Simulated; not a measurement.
**LuPO4: Lu-175 NMR of the central transition**

Cell: a COD entry (the cell was measured well above room temperature), taken as it stands.

Space group I4_1/amd:1 (No. 141); a = 6.7951, c = 5.9618 Å.

```csv
site,Wyckoff,site symmetry,x,y,z
Lu,4a,-4m2,0.0000,0.5000,0.2500
P,4b,-4m2,0.0000,0.0000,0.5000
O,16h,.m.,0.0000,0.1768,0.3407
```

One atom of each set is listed; the run and its k-mesh use a cell of 12 atoms with edges of 5.65, 5.65, 5.65 Å.

Method: Kohn–Sham DFT, PBE, plane waves and PAW, scalar-relativistic, 420 eV cutoff, Γ-centred 5×5×5 k-points, Fermi–Dirac smearing 0.02 eV.

Lu-175 has I = 7/2 and Q = 3490 mb (Pyykkö 2018); at 18.8 T its Larmor frequency is ν₀ = 91.4 MHz (from the bare nuclear moment; shielding lowers the observed one by a per cent or two). Only the quadrupole interaction is simulated: positions count from each site's isotropic chemical shift, and shift anisotropy, dipolar and J coupling are left out.

Simulated pattern of one Lu site (static powder, Gaussian broadening 300 kHz):

offset (kHz), height and a bar:
```
  -5932.9          0 
  -5626.5         21 ######
  -5320.1        100 ##############################
  -5013.7         69 #####################
  -4707.3         50 ###############
  -4400.8         41 ############
  -4094.4         37 ###########
  -3788.0         33 ##########
  -3481.6         31 #########
  -3175.2         30 #########
  -2868.7         28 ########
  -2562.3         27 ########
  -2255.9         27 ########
  -1949.5         26 ########
  -1643.1         25 ########
  -1336.6         25 ########
  -1030.2         25 #######
   -723.8         25 #######
   -417.4         25 #######
   -111.0         24 #######
    195.4         20 ######
    501.9         20 ######
    808.3         21 ######
   1114.7         22 #######
   1421.1         24 #######
   1727.5         26 ########
   2034.0         29 #########
   2340.4         35 ##########
   2646.8         48 ###############
   2953.2         71 #####################
   3259.6         15 ####
   3566.1          0
```

(1) Which |C_Q| and η does the pattern imply?

Answers

(1) The pattern spans 8453 kHz before broadening and its centre of gravity is at -1623 kHz, which fixes P_Q; the places of the horns and steps fix η. That gives P_Q = 241 MHz, |C_Q| = 241 MHz and η = 0.00. The sign of C_Q can't be read from the pattern.

An axis of threefold or higher order runs through Lu, so V_zz lies along it and η is zero.

With ν_Q/ν₀ up to 0.19, terms beyond second order are no longer negligible.

At this cell the PBE pressure is 7 GPa, so with PBE the cell would grow if it were relaxed. The largest force is 1.0 eV/Å, so the atoms aren't at the calculated equilibrium and relaxing them would move these values. Without spin–orbit coupling the gradients at and beside Lu can be off by some per cent, at some sites by more.

The run behind this (12 atoms in its input) needed 21 s of wall time on one thread of Arm Neoverse V1. Launch command: `dft run input.yaml --threads 1 --pin off --max-ram 2560MiB --backend cpu --events-out ev --progress --plain --runs-dir out`. The host was shared, so the time is rough. The program was a development build.
